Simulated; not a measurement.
BaAlGeH: convergence with smearing width

Input of the first run (smearing width 0.3 eV); the others differ in this setting and in those tied to it:

input.yaml

```yaml
crystal:
  lattice:
    - [4.34484, 0.0, 0.0]
    - [-2.17242, 3.7627418154, 0.0]
    - [0.0, 0.0, 5.21606]
  atoms:
    - { symbol: Ba, position: [0.0, 0.0, 0.0] }
    - { symbol: Ge, position: [0.3333333333, 0.6666666667, 0.4551] }
    - { symbol: Al, position: [0.6666666667, 0.3333333333, 0.5395] }
    - { symbol: H, position: [0.6666666667, 0.3333333333, 0.8703] }
hamiltonian:
  xc: pbesol
  pseudopotentials: { kind: paw_fr }
magnetization:
  noncollinear: true
  spin_orbit: true
kpoints:
  mp_grid: { grid: [6, 6, 5] }
scf:
  occupations: { method: fermi_dirac, width: 0.3 }
output:
  forces: true
  stress: true
  eigenvalues: true
```

Potentials or basis: built-in PAW.

Run with:

```sh
$ dft run input.yaml --threads 2 --pin off --max-ram 5632MiB --backend cpu --events-out ev --progress --plain --runs-dir out
```

Hardware: 2 threads of Arm Neoverse V1, on a shared host.

| smearing width | energy less the tightest run, at zero smearing (meV/atom) | pressure (GPa) | largest force (eV/Å) | gap on the mesh (eV) | SCF cycles | CPU time (s) | peak memory (GiB) |
| --- | --- | --- | --- | --- | --- | --- | --- |
| 0.3 eV | 10.75 | -1.04 | 0.154 | 0.833 | 9 | 34 | 0.66 |
| 0.2 eV | 3.03 | -1.18 | 0.133 | 0.825 | 9 | 32 | 0.65 |
| 0.15 eV | 0.99 | -1.21 | 0.138 | 0.823 | 8 | 30 | 0.63 |
| 0.1 eV | 0.14 | -1.22 | 0.141 | 0.822 | 8 | 30 | 0.63 |
| 0.05 eV | 0.00 | -1.22 | 0.141 | 0.822 | 8 | 29 | 0.63 |
| 0.025 eV | 0.00 | -1.22 | 0.141 | 0.822 | 8 | 29 | 0.63 |
| 0.01 eV | 0.00 | -1.22 | 0.141 | 0.822 | 8 | 29 | 0.63 |
| 0.005 eV | 0.00 | -1.22 | 0.141 | 0.822 | 8 | 29 | 0.63 |

Against the tightest run, the energy stays within 1 meV/atom from 0.15 eV on; the pressure stays within 0.1 GPa from 0.2 eV on; the largest force stays within 0.005 eV/Å from 0.15 eV on; the gap on the mesh stays within 0.01 eV from 0.2 eV on. The tightest run that finished is the yardstick and may itself not be fully converged.

Caveat, for the tightest run too: odd divisions of the mesh miss points on the zone boundary, where band edges often lie, so the gap on the mesh can be too wide; the PAW data sets come from PBE, with cores solved anew for the run's functional, which leaves a small shift of forces and pressure.
